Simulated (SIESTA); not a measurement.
Here is a SIESTA 5.4.2 calculation.

File Nd2O3.fdf:

```
SystemName                      Nd2O3
SystemLabel                     Nd2O3
NumberOfSpecies                 2
NumberOfAtoms                   5
%block ChemicalSpeciesLabel
  1  60 Nd
  2   8 O
%endblock ChemicalSpeciesLabel

LatticeConstant                 1.0 Ang
%block LatticeVectors
     3.8471623259     0.0000000000     0.0000000000
    -1.9235811630     3.3317403067     0.0000000000
     0.0000000000     0.0000000000     6.0204154300
%endblock LatticeVectors
AtomicCoordinatesFormat         Fractional
%block AtomicCoordinatesAndAtomicSpecies
     0.3333333333     0.6666666667     0.2478600600  1  Nd
     0.6666666667     0.3333333333     0.7521399400  1  Nd
     0.0000000000     0.0000000000     0.0000000000  2  O
     0.3333333333     0.6666666667     0.6451628400  2  O
     0.6666666667     0.3333333333     0.3548371600  2  O
%endblock AtomicCoordinatesAndAtomicSpecies

%block kgrid.MonkhorstPack
    8   0   0  0.0
    0   8   0  0.0
    0   0   5  0.0
%endblock kgrid.MonkhorstPack
XC.Functional                   GGA
XC.Authors                      PBE
PAO.BasisSize                   DZP
PAO.EnergyShift                 0.002 Ry
Mesh.Cutoff                     800 Ry
Spin                            polarized
%block DM.InitSpin
    1   3.000
    2   3.000
    3   0.000
    4   0.000
    5   0.000
%endblock DM.InitSpin
OccupationFunction              FD
ElectronicTemperature           0.05 eV
MaxSCFIterations                200
SCF.MustConverge                false
SCF.Mixer.Method                Pulay
SCF.Mixer.Weight                0.1
SCF.Mixer.History               10
SCF.DM.Tolerance                5.0e-05
SCF.H.Tolerance                 1.0e-03 eV
WriteForces                     true
Charge.Mulliken                 end
BandLinesScale                  ReciprocalLatticeVectors
%block BandLines
    1    0.000000   0.000000   0.000000  \Gamma
   11    0.500000   0.000000   0.000000  M
    6    0.333333   0.333333   0.000000  K
   13    0.000000   0.000000   0.000000  \Gamma
    6    0.000000   0.000000   0.500000  A
   11    0.500000   0.000000   0.500000  L
    6    0.333333   0.333333   0.500000  H
   13    0.000000   0.000000   0.500000  A
    1    0.500000   0.000000   0.500000  L
    6    0.500000   0.000000   0.000000  M
    1    0.333333   0.333333   0.000000  K
    6    0.333333   0.333333   0.500000  H
%endblock BandLines
%block SyntheticAtoms
  1
  6 6 5 5
  2.0 0.0 1.0 0.0
%endblock SyntheticAtoms
%block PAO.Basis
  Nd 5
  n=5 0 1
    4.073
  n=6 0 2
    9.500 0.000
  n=5 1 1
    4.849
  n=6 1 1
    9.500
  n=5 2 2
    8.844 0.000
%endblock PAO.Basis
```

Potentials or basis: SG15 1.2 with PseudoDojo 3+ lanthanides (4f in the core) (PBE files), DZP (energy shift 0.002 Ry; radii capped at 9.5 bohr).

The run is started by

```console
$ siesta < Nd2O3.fdf > Nd2O3.out 2>&1
```

(1) What does it give for the net moment?

(2) What does it give for the largest force?

(3) What does it give for the pressure?

Results:

(1) 0.00 μB per cell.

(2) 0.184 eV/Å.

(3) 4.0 GPa.

Caveat: the magnetic or orbital state may not be the lowest; semicore shells carry a single zeta, which can move pressures by several GPa and volumes by a few percent; the basis of atomic orbitals isn't converged, which shifts pressures, moduli and gaps.

The PBE band structure behind this (5 atoms in its input) took 6 min of wall time on one thread of Arm Neoverse V1. The host was shared, so the time is rough.
